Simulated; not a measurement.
Input for the program (plane-wave DFT, PAW):

```yaml
crystal:
  lattice:
    - [2.6403519521, 0.0, -0.008533682]
    - [0.0, 4.8989128021, 0.0]
    - [-2.6245188851, 0.0, 4.9073416494]
  atoms:
    - { symbol: W, position: [0.0, 0.5, 0.0] }
    - { symbol: W, position: [0.0, 0.0, 0.5] }
    - { symbol: O, position: [0.7199891928, 0.7200210115, 0.2199891928] }
    - { symbol: O, position: [0.2800108072, 0.2200210115, 0.2800108072] }
    - { symbol: O, position: [0.2800108072, 0.2799789885, 0.7800108072] }
    - { symbol: O, position: [0.7199891928, 0.7799789885, 0.7199891928] }
basis:
  ecutwfc: 420
kpoints:
  mp_grid: { grid: [14, 8, 14] }
hamiltonian:
  xc: pbe
scf:
  occupations: { method: gaussian, width: 0.1 }
output:
  forces: true
  stress: true
  eigenvalues: true
relax:
  adjacent_minimum: "off"
  f_tol: 0.01
  max_steps: 30
  cell: { stress_tol: 0.1, fix: [volume] }
```

Command:
```bash
dft run input.yaml --threads 1 --pin off --max-ram 2560MiB --backend cpu --events-out ev --progress --plain --runs-dir out
```

Theory: DFT PBE, scalar-relativistic, plane waves, PAW.

Part of what the program printed, abridged:

```
Pseudopotentials: kind: paw
Pseudopotential: W, paw, valence charge 14, recommended cutoff 420 eV (normal)
Pseudopotential: O, paw, valence charge 6, recommended cutoff 420 eV (normal)
Functional definition: PBE
Crystal: 6 atoms, lattice volume = 63.366 Å³
Basis set: ecut = 420 eV, 1253 PW (Γ), exchange–correlation on 36×72×80 points (8 copies of the dense FFT grid, shifted against one another)
Bands: 32, of which v1, the nominal top of the filled ones, is band 26 counted from 1 (25 counted from 0)
Symmetry: 8 space group operations
Space group: Pnnm (ITA 58), of the structure as read, at distance tolerance 4.0e-5 Å
k-points: 320 of 1568
Initial density: superposition of atomic densities (neutral atoms: chi_scale 0, normalization atom), corrected by the library's trained network
Initial wavefunctions: pseudopotential atomic-orbital guess
Functional: x = pbe(κ = 0.804, μ = 0.21951497), c = pbe(β = 0.06672455)
SCF iter   1: F=—  HF=-23040.380049 eV  |F-HF|=—  |Δ(HF+E_count)|=         —  Δρ=5.71e-3  dr2=1.19e-2  ethr=1.77e-3  ⟨swp⟩=5.8  Hψ=43819  notcnv=0
SCF iter   2: F=—  HF=-23040.380583 eV  |F-HF|=—  |Δ(HF+E_count)|=   5.34e-4  Δρ=2.13e-3  dr2=2.28e-3  ethr=2.28e-5  ⟨swp⟩=2.1  Hψ=20642  notcnv=0
SCF iter   3: F=—  HF=-23040.379826 eV  |F-HF|=—  |Δ(HF+E_count)|=   7.57e-4  Δρ=5.33e-4  dr2=1.25e-4  ethr=4.39e-6  ⟨swp⟩=2.0  Hψ=15593  notcnv=0
SCF iter   4: F=—  HF=-23040.379819 eV  |F-HF|=—  |Δ(HF+E_count)|=   6.88e-6  Δρ=2.11e-4  dr2=1.90e-5  ethr=2.41e-7  ⟨swp⟩=2.0  Hψ=15420  notcnv=0
SCF iter   5: F=—  HF=-23040.379788 eV  |F-HF|=—  |Δ(HF+E_count)|=   3.17e-5  Δρ=4.95e-5  dr2=9.32e-7  ethr=3.65e-8  ⟨swp⟩=2.0  Hψ=13930  notcnv=0
SCF iter   6: F=-23040.379788 eV  HF=-23040.379788 eV  |F-HF|=3.74e-9  |Δ(HF+E_count)|=   3.32e-8  Δρ=4.98e-6  dr2=8.77e-9  ethr=1.92e-10  ⟨swp⟩=10.0  Hψ=49194  notcnv=0
SCF 1 converged in 6 iterations: F = -23040.379788 eV  dr2 = 8.77e-9
relax step   1: F+E_penalty+E_count = -23040.37978769 eV  Δ(F+E_penalty+E_count) = +0.000e0 eV  max|allowed force component| = 6.375e-2 eV/Å  Δτ_max = 0.0000 Å  P = +20.651 GPa  Ω = 63.366 Å³  fix = [volume]  reactions: volume +20.651 GPa (6 SCF iters, dr2 threshold 1.00e-7 eV, accepted)
Basis set: ecut = 420 eV, 1245 PW (Γ), exchange–correlation on 36×72×80 points (8 copies of the dense FFT grid, shifted against one another)
Initial density: handed on by an earlier stage of this run
Initial wavefunctions: those handed on with the density
SCF iter   1: F=—  HF=-23040.380567 eV  |F-HF|=—  |Δ(HF+E_count)|=         —  Δρ=9.11e-4  dr2=3.53e-4  ethr=4.61e-7  ⟨swp⟩=3.1  Hψ=59144  notcnv=0
SCF iter   2: F=—  HF=-23040.380455 eV  |F-HF|=—  |Δ(HF+E_count)|=   1.12e-4  Δρ=3.95e-4  dr2=7.12e-5  ethr=4.61e-7  ⟨swp⟩=2.0  Hψ=18569  notcnv=0
SCF iter   3: F=—  HF=-23040.380424 eV  |F-HF|=—  |Δ(HF+E_count)|=   3.06e-5  Δρ=4.42e-5  dr2=8.39e-7  ethr=1.37e-7  ⟨swp⟩=2.0  Hψ=17950  notcnv=0
SCF iter   4: F=-23040.380424 eV  HF=-23040.380424 eV  |F-HF|=2.05e-7  |Δ(HF+E_count)|=   4.86e-8  Δρ=2.28e-5  dr2=2.42e-7  ethr=9.88e-10  ⟨swp⟩=6.4  Hψ=44644  notcnv=0
SCF 2 converged in 4 iterations: F = -23040.380424 eV  dr2 = 2.42e-7
relax step   2: F+E_penalty+E_count = -23040.38042382 eV  Δ(F+E_penalty+E_count) = -6.361e-4 eV  max|allowed force component| = 1.206e-2 eV/Å  Δτ_max = 0.0034 Å  P = +20.495 GPa  Ω = 63.366 Å³  energy of the carried Pulay correction = +1.966e-16 eV  fix = [volume]  reactions: volume +20.495 GPa (4 SCF iters, dr2 threshold 5.14e-7 eV, accepted)
SCF iter   1: F=—  HF=-23040.380648 eV  |F-HF|=—  |Δ(HF+E_count)|=         —  Δρ=2.89e-4  dr2=3.91e-5  ethr=3.10e-8  ⟨swp⟩=3.0  Hψ=59770  notcnv=0
SCF iter   2: F=—  HF=-23040.380612 eV  |F-HF|=—  |Δ(HF+E_count)|=   3.65e-5  Δρ=1.48e-4  dr2=1.20e-5  ethr=3.10e-8  ⟨swp⟩=2.1  Hψ=18608  notcnv=0
SCF iter   3: F=-23040.380607 eV  HF=-23040.380607 eV  |F-HF|=2.31e-7  |Δ(HF+E_count)|=   4.97e-6  Δρ=2.61e-5  dr2=2.93e-7  ethr=8.35e-10  ⟨swp⟩=5.1  Hψ=51389  notcnv=0
SCF 3 converged in 3 iterations: F = -23040.380607 eV  dr2 = 2.93e-7
relax step   3: F+E_penalty+E_count = -23040.38060668 eV  Δ(F+E_penalty+E_count) = -1.829e-4 eV  max|allowed force component| = 2.358e-3 eV/Å  Δτ_max = 0.0002 Å  P = +20.525 GPa  Ω = 63.366 Å³  energy of the carried Pulay correction = -1.474e-16 eV  fix = [volume]  reactions: volume +20.525 GPa (3 SCF iters, dr2 threshold 6.00e-7 eV, accepted)
Initial wavefunctions: pseudopotential atomic-orbital guess (no wavefunctions were taken with the density)
SCF iter   1: F=—  HF=-23040.380603 eV  |F-HF|=—  |Δ(HF+E_count)|=         —  Δρ=3.21e-5  dr2=3.07e-7  ethr=1.25e-8  ⟨swp⟩=4.1  Hψ=78484  notcnv=0
SCF iter   2: F=—  HF=-23040.380576 eV  |F-HF|=—  |Δ(HF+E_count)|=   2.64e-5  Δρ=2.84e-5  dr2=3.82e-7  ethr=5.90e-10  ⟨swp⟩=2.2  Hψ=17225  notcnv=0
SCF iter   3: F=—  HF=-23040.380576 eV  |F-HF|=—  |Δ(HF+E_count)|=   9.62e-8  Δρ=2.46e-6  dr2=2.44e-9  ethr=5.90e-10  ⟨swp⟩=2.0  Hψ=15593  notcnv=0
SCF iter   4: F=-23040.380576 eV  HF=-23040.380576 eV  |F-HF|=5.09e-11  |Δ(HF+E_count)|=  2.22e-10  Δρ=3.85e-7  dr2=7.86e-11  ethr=1.00e-12  ⟨swp⟩=6.8  Hψ=46249  notcnv=0
SCF 4 converged in 4 iterations: F = -23040.380576 eV  dr2 = 7.86e-11
SCF converged after 4 iterations
Free energy (F): -23040.380576 eV
Harris-Foulkes:  -23040.380576 eV  (|F-HF|=5.09e-11)
Internal energy: -23040.374469 eV  (E = F + TS)
E sigma→0 (E₀):  -23040.377522 eV
Entropy (-TS):   -0.006108 eV (-1.018 meV/atom)
Fermi energy:    15.376850 eV
--- Per-component energies (eV) ---
  E_band       = -298.971971
  E_kinetic    = 1613.349460
  E_local      = -3044.480370  (includes V_loc(G=0)·N_el)
  E_nonlocal   = 192.959183
  E_hartree    = 1094.414715
  E_xc         = -829.611093
  E_vxc        = -855.088403  (∫ρ·V_xc dr)
  E_paw        = -17758.920381  (= ΣΔE_a)
  E_vpaw       = -394.550865  (= ΣTr[D̂ρ^β])
  E_aug_tail   = 0.009781  (compensation charges beyond the density's cutoff)
  E_ewald      = -4308.095763
  E_smearing   = -0.006108  (= −TS)
--- Forces (eV/Å), atoms counted from 1 ---
  atom   1  W      0.00000000     0.00000000     0.00000000
  atom   2  W      0.00000000     0.00000000     0.00000000
  atom   3  O      0.00000719     0.00230262     0.00222583
  atom   4  O     -0.00000719     0.00230262    -0.00222583
  atom   5  O     -0.00000719    -0.00230262    -0.00222583
  atom   6  O      0.00000719    -0.00230262     0.00222583
--- Stress (GPa, compression-positive) ---
       20.556972       0.000000      -0.000163
        0.000000      20.508781       0.000000
       -0.000163       0.000000      20.506638
  P = ⅓ Tr σ = 20.5241 GPa (205.241 kbar)
--- Band table (eV; the first three rows and the last of 320) ---
  k-point 0: bands = ["-60.0145", "-60.0102", "-24.5650", "-24.5650", "-24.3825", "-24.3825", "-23.6479", "-23.6246", "-6.3676", "-5.3426", "-4.2252", "-4.2250", "5.2927", "5.6956", "6.4842", "9.4122", "9.4126", "9.5220", "9.5222", "11.3424", "11.3429", "11.3661", "12.0409", "12.0418", "12.2604", "12.3299", "14.8401", "16.8751", "16.8751", "19.2611", "19.2841", "19.4244"]
  k-point 1: bands = ["-60.0144", "-60.0103", "-24.5635", "-24.5634", "-24.3843", "-24.3842", "-23.6476", "-23.6249", "-6.3459", "-5.3321", "-4.2569", "-4.2409", "5.3409", "5.7329", "6.5197", "9.3409", "9.3640", "9.5293", "9.5313", "11.1885", "11.2662", "11.3524", "12.0100", "12.1501", "12.2439", "12.4074", "14.9257", "16.9123", "16.9194", "19.2182", "19.3015", "19.4868"]
  k-point 2: bands = ["-60.0143", "-60.0104", "-24.5589", "-24.5586", "-24.3895", "-24.3891", "-23.6467", "-23.6258", "-6.2814", "-5.3013", "-4.3488", "-4.2866", "5.4817", "5.8428", "6.6264", "9.1414", "9.2154", "9.5497", "9.5581", "10.8159", "11.1446", "11.3146", "11.9205", "12.1843", "12.3741", "12.5748", "15.1574", "17.0192", "17.0448", "19.0317", "19.4195", "19.6673"]
  k-point 319: bands = ["-59.9131", "-59.9131", "-25.0059", "-25.0059", "-24.3734", "-24.3734", "-24.1714", "-24.1714", "-5.2933", "-5.2933", "-3.8428", "-3.8428", "6.1453", "6.1453", "6.2438", "6.2438", "8.8762", "8.8762", "9.8565", "9.8565", "10.2709", "10.2709", "11.0998", "11.0998", "13.8325", "13.8325", "17.0459", "17.0459", "19.4206", "19.4206", "20.2562", "20.2562"]
--- Relaxed structure (3 steps of the walk, 3 accepted, 1 SCFs on fresh bases) ---
  F+E_penalty+E_count = -23040.38057623 eV   max|allowed force component| = 2.303e-3 eV/Å   (the final SCF, on the basis selected at the relaxed cell)
  cell:  # Å, volume = 63.3660 Å³
    - [2.63586146, 0.0, -0.00851916]
    - [0.0, 4.90315705, 0.0]
    - [-2.62001514, 0.0, 4.91142510]
  atoms:
    - { symbol: W, position: [0.0, 0.50000000, 0.0] }
    - { symbol: W, position: [0.0, 0.0, 0.5] }
    - { symbol: O, position: [0.72044943, 0.72048669, 0.22044943] }
    - { symbol: O, position: [0.27955056, 0.22048669, 0.27955056] }
    - { symbol: O, position: [0.27955056, 0.27951330, 0.77955056] }
    - { symbol: O, position: [0.72044943, 0.77951330, 0.72044943] }
```

The relaxation met its thresholds.

Time: 2.8 min on 1 thread of AMD EPYC (Zen 3), on a shared host, peak memory 0.74 GiB.

Spin–orbit coupling is left out, which can shift energies with elements as heavy as these. Spin polarisation was left out, and a magnetic state may lie lower.